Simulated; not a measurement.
Geometry optimisation: input, command and trajectory.

```yaml
crystal:
  lattice:
    - [-5.5051169764, 5.5051169764, -5.5051169764]
    - [5.5051169764, -5.5051169764, -5.5051169764]
    - [-5.5051169764, -5.5051169764, 5.5051169764]
  atoms:
    - { symbol: Sb, position: [0.0, 0.25, 0.75] }
    - { symbol: Ga, position: [0.7445001106, 0.25, 1.0016463179] }
    - { symbol: Ga, position: [0.5, 0.25, 0.25] }
    - { symbol: Ga, position: [0.2516463179, -0.0054998894, 0.75] }
    - { symbol: Ga, position: [0.2516463179, 0.25, 0.4945001106] }
    - { symbol: Ga, position: [1.0, 0.9945001106, 1.0016463179] }
    - { symbol: Ga, position: [0.7483536821, -0.0016463179, 0.2428537927] }
    - { symbol: Ga, position: [0.5, 0.75, 0.75] }
    - { symbol: Ga, position: [0.4928537927, -0.0016463179, 0.4983536821] }
    - { symbol: Ga, position: [0.2554998894, 0.7571462073, 1.0054998894] }
    - { symbol: Ga, position: [0.0, 0.75, 0.25] }
    - { symbol: Ga, position: [0.7445001106, 0.5016463179, 0.75] }
    - { symbol: Ga, position: [0.7483536821, 0.7428537927, 0.4983536821] }
    - { symbol: Ga, position: [0.5071462073, 0.5054998894, 1.0054998894] }
    - { symbol: Ga, position: [0.2554998894, 0.5054998894, 0.2571462073] }
    - { symbol: Ga, position: [0.0, 0.5016463179, 0.4945001106] }
    - { symbol: P, position: [0.0, 0.5216476854, 0.75] }
    - { symbol: P, position: [0.752427326, 0.5011659144, 0.0011659144] }
    - { symbol: P, position: [0.4987385884, 0.497572674, 0.2487385884] }
    - { symbol: P, position: [0.2716476854, 0.25, 0.75] }
    - { symbol: P, position: [0.2511659144, 0.5011659144, 0.502427326] }
    - { symbol: P, position: [0.0, 0.25, 0.0216476854] }
    - { symbol: P, position: [0.7488340856, 0.25, 0.2512614116] }
    - { symbol: P, position: [0.5012614116, -0.0011659144, 0.75] }
    - { symbol: P, position: [0.5012614116, 0.25, 0.4988340856] }
    - { symbol: P, position: [0.2511659144, 0.002427326, 0.0011659144] }
    - { symbol: P, position: [0.0, -0.0011659144, 0.2512614116] }
    - { symbol: P, position: [0.7488340856, 0.7512614116, 0.75] }
    - { symbol: P, position: [0.7283523146, -0.0216476854, 0.4783523146] }
    - { symbol: P, position: [0.4987385884, 0.7487385884, -0.002427326] }
    - { symbol: P, position: [0.247572674, 0.7487385884, 0.2487385884] }
    - { symbol: P, position: [0.0, 0.7512614116, 0.4988340856] }
  host:
    lattice:
      - [0.0, 2.7525584882, 2.7525584882]
      - [2.7525584882, 0.0, 2.7525584882]
      - [2.7525584882, 2.7525584882, 0.0]
    atoms:
      - { symbol: Ga, position: [0.0, 0.0, 0.0] }
      - { symbol: P, position: [0.25, 0.25, 0.25] }
total_charge: 2
basis:
  ecutwfc: 420
  xc_grid: 2
kpoints:
  mp_grid: { grid: [2, 2, 2], shift: [0.5, 0.5, 0.5] }
hamiltonian:
  xc: pbe
scf:
  occupations: { method: gaussian, width: 0.01 }
output:
  forces: true
  stress: false
  eigenvalues: true
  charged_corrections:
    defect_position: [0.0, 0.25, 0.75]
    epsilon: [[12.8535, 0.0, 0.0], [0.0, 12.8535, 0.0], [0.0, 0.0, 12.8535]]
  write_density: true
  write_potential: true
  elf: true
  volumetric_format: npy
relax:
  adjacent_minimum: "off"
  f_tol: 0.025
  max_steps: 45
```

```bash
dft run input.yaml --threads 4 --pin off --max-ram 10240MiB --backend cpu --events-out ev --progress --plain --runs-dir out
```

All numbers below come from DFT PBE, scalar-relativistic, plane waves, PAW.

The cell holds a point defect: Sb on a Ga site (a), charge +2.

Of 4 frames 3 are shown, positions in Å and forces in eV/Å; the SCF threshold varies from step to step.

```xyz
32
Lattice="-5.5051 5.5051 -5.5051 5.5051 -5.5051 -5.5051 -5.5051 -5.5051 5.5051" Properties=species:S:1:pos:R:3:forces:R:3 pbc="T T T" step=1 free_energy_over_end_meV_per_atom=4.26
Sb   -2.7526   -5.5051    2.7526    0.0000    0.0000    0.0000
Ga   -8.2365   -2.7919    0.0393    0.2098   -0.0929    0.0929
Ga   -2.7526    0.0000   -2.7526    0.0000    0.0000    0.0000
Ga   -5.5445   -2.7132    2.7738   -0.0929    0.0929    0.2098
Ga   -2.7313   -2.7132   -0.0393    0.2098    0.0929   -0.0929
Ga   -5.5445   -5.4839   -5.4658   -0.0929    0.2098    0.0929
Ga   -5.4658    2.7919   -2.7738    0.0929    0.0929   -0.2098
Ga   -2.7526   -5.5051   -2.7526    0.0000    0.0000    0.0000
Ga   -5.4658   -0.0212    0.0393    0.0929   -0.2098    0.0929
Ga   -2.7738   -8.2970   -0.0393   -0.2098   -0.0929   -0.0929
Ga    2.7526   -5.5051   -2.7526    0.0000    0.0000    0.0000
Ga   -5.4658   -2.7919   -2.7313    0.0929   -0.0929    0.2098
Ga   -2.7738   -2.7132   -5.4658   -0.2098    0.0929    0.0929
Ga   -5.5445   -5.5263   -0.0393   -0.0929   -0.2098   -0.0929
Ga   -0.0393   -2.7919   -2.7738   -0.0929   -0.0929   -0.2098
Ga    0.0393   -5.4839   -0.0393    0.0929    0.2098   -0.0929
P    -1.2571   -7.0006    1.2571   -0.4130    0.4130    0.4130
P    -1.3896    1.3768   -6.8948    0.0211    0.0814    0.0211
P    -1.3758   -1.3629   -4.1155    0.0814   -0.0211   -0.0211
P    -4.2480   -4.0097    1.2571    0.4130   -0.4130    0.4130
P    -1.3896   -4.1422   -1.3758    0.0211    0.0211    0.0814
P     1.2571   -1.4955   -1.2571    0.4130    0.4130   -0.4130
P    -4.1294    1.3629   -4.1155   -0.0814    0.0211   -0.0211
P    -6.8948   -1.3629    1.3758    0.0211   -0.0211   -0.0814
P    -4.1294   -1.3629   -1.3896   -0.0814   -0.0211    0.0211
P    -1.3758    1.3629   -1.3896    0.0814    0.0211    0.0211
P    -1.3896   -1.3768    1.3896    0.0211   -0.0814   -0.0211
P    -4.1155   -4.1422   -4.1294   -0.0211    0.0211   -0.0814
P    -6.7622    1.4955   -1.2571   -0.4130   -0.4130   -0.4130
P     1.3896   -1.3629   -6.8809   -0.0211   -0.0211    0.0814
P     1.3896   -4.1283   -4.1155   -0.0211    0.0814   -0.0211
P     1.3896   -6.8819   -1.3896   -0.0211   -0.0814    0.0211
32
Lattice="-5.5051 5.5051 -5.5051 5.5051 -5.5051 -5.5051 -5.5051 -5.5051 5.5051" Properties=species:S:1:pos:R:3:forces:R:3 pbc="T T T" step=2 free_energy_over_end_meV_per_atom=0.53
Sb   -2.7526   -5.5051    2.7526    0.0000    0.0000    0.0000
Ga   -8.2207   -2.7830    0.0305    0.1004   -0.0565    0.0565
Ga   -2.7526    0.0000   -2.7526    0.0000    0.0000    0.0000
Ga   -5.5356   -2.7221    2.7895   -0.0565    0.0565    0.1004
Ga   -2.7156   -2.7221   -0.0305    0.1004    0.0565   -0.0565
Ga   -5.5356   -5.4682   -5.4746   -0.0565    0.1004    0.0565
Ga   -5.4746    2.7830   -2.7895    0.0565    0.0565   -0.1004
Ga   -2.7526   -5.5051   -2.7526    0.0000    0.0000    0.0000
Ga   -5.4746   -0.0369    0.0305    0.0565   -0.1004    0.0565
Ga   -2.7895   -8.2881   -0.0305   -0.1004   -0.0565   -0.0565
Ga    2.7526   -5.5051   -2.7526    0.0000    0.0000    0.0000
Ga   -5.4746   -2.7830   -2.7156    0.0565   -0.0565    0.1004
Ga   -2.7895   -2.7221   -5.4746   -0.1004    0.0565    0.0565
Ga   -5.5356   -5.5421   -0.0305   -0.0565   -0.1004   -0.0565
Ga   -0.0305   -2.7830   -2.7895   -0.0565   -0.0565   -0.1004
Ga    0.0305   -5.4682   -0.0305    0.0565    0.1004   -0.0565
P    -1.3090   -6.9486    1.3090    0.0910   -0.0910   -0.0910
P    -1.3811    1.3692   -6.8862    0.0222    0.0654    0.0222
P    -1.3833   -1.3715   -4.1240    0.0654   -0.0222   -0.0222
P    -4.1961   -4.0616    1.3090   -0.0910    0.0910   -0.0910
P    -1.3811   -4.1337   -1.3833    0.0222    0.0222    0.0654
P     1.3090   -1.4435   -1.3090   -0.0910   -0.0910    0.0910
P    -4.1218    1.3715   -4.1240   -0.0654    0.0222   -0.0222
P    -6.8862   -1.3715    1.3833    0.0222   -0.0222   -0.0654
P    -4.1218   -1.3715   -1.3811   -0.0654   -0.0222    0.0222
P    -1.3833    1.3715   -1.3811    0.0654    0.0222    0.0222
P    -1.3811   -1.3692    1.3811    0.0222   -0.0654   -0.0222
P    -4.1240   -4.1337   -4.1218   -0.0222    0.0222   -0.0654
P    -6.8142    1.4435   -1.3090    0.0910    0.0910    0.0910
P     1.3811   -1.3715   -6.8885   -0.0222   -0.0222    0.0654
P     1.3811   -4.1359   -4.1240   -0.0222    0.0654   -0.0222
P     1.3811   -6.8743   -1.3811   -0.0222   -0.0654    0.0222
32
Lattice="-5.5051 5.5051 -5.5051 5.5051 -5.5051 -5.5051 -5.5051 -5.5051 5.5051" Properties=species:S:1:pos:R:3:forces:R:3 pbc="T T T" step=4 free_energy_over_end_meV_per_atom=0.00
Sb   -2.7526   -5.5051    2.7526    0.0000    0.0000    0.0000
Ga   -8.2108   -2.7898    0.0373    0.0059    0.0003   -0.0003
Ga   -2.7526    0.0000   -2.7526    0.0000    0.0000    0.0000
Ga   -5.5424   -2.7153    2.7995    0.0003   -0.0003    0.0059
Ga   -2.7056   -2.7153   -0.0373    0.0059   -0.0003    0.0003
Ga   -5.5424   -5.4582   -5.4679    0.0003    0.0059   -0.0003
Ga   -5.4679    2.7898   -2.7995   -0.0003   -0.0003   -0.0059
Ga   -2.7526   -5.5051   -2.7526    0.0000    0.0000    0.0000
Ga   -5.4679   -0.0469    0.0373   -0.0003   -0.0059   -0.0003
Ga   -2.7995   -8.2949   -0.0373   -0.0059    0.0003    0.0003
Ga    2.7526   -5.5051   -2.7526    0.0000    0.0000    0.0000
Ga   -5.4679   -2.7898   -2.7056   -0.0003    0.0003    0.0059
Ga   -2.7995   -2.7153   -5.4679   -0.0059   -0.0003   -0.0003
Ga   -5.5424   -5.5520   -0.0373    0.0003   -0.0059    0.0003
Ga   -0.0373   -2.7898   -2.7995    0.0003    0.0003   -0.0059
Ga    0.0373   -5.4582   -0.0373   -0.0003    0.0059    0.0003
P    -1.2988   -6.9589    1.2988   -0.0009    0.0009    0.0009
P    -1.3791    1.3699   -6.8842   -0.0086   -0.0010   -0.0086
P    -1.3827   -1.3734   -4.1260   -0.0010    0.0086    0.0086
P    -4.2063   -4.0514    1.2988    0.0009   -0.0009    0.0009
P    -1.3791   -4.1317   -1.3827   -0.0086   -0.0086   -0.0010
P     1.2988   -1.4538   -1.2988    0.0009    0.0009   -0.0009
P    -4.1225    1.3734   -4.1260    0.0010   -0.0086    0.0086
P    -6.8842   -1.3734    1.3827   -0.0086    0.0086    0.0010
P    -4.1225   -1.3734   -1.3791    0.0010    0.0086   -0.0086
P    -1.3827    1.3734   -1.3791   -0.0010   -0.0086   -0.0086
P    -1.3791   -1.3699    1.3791   -0.0086    0.0010    0.0086
P    -4.1260   -4.1317   -4.1225    0.0086   -0.0086    0.0010
P    -6.8039    1.4538   -1.2988   -0.0009   -0.0009   -0.0009
P     1.3791   -1.3734   -6.8878    0.0086    0.0086   -0.0010
P     1.3791   -4.1352   -4.1260    0.0086   -0.0010    0.0086
P     1.3791   -6.8750   -1.3791    0.0086    0.0010   -0.0086
```

The run took 70 s on 4 threads of Intel(R) Xeon(R) Platinum 8259CL CPU @ 2.50GHz (Skylake/Cascade Lake), on a shared host, peak memory 1.5 GiB.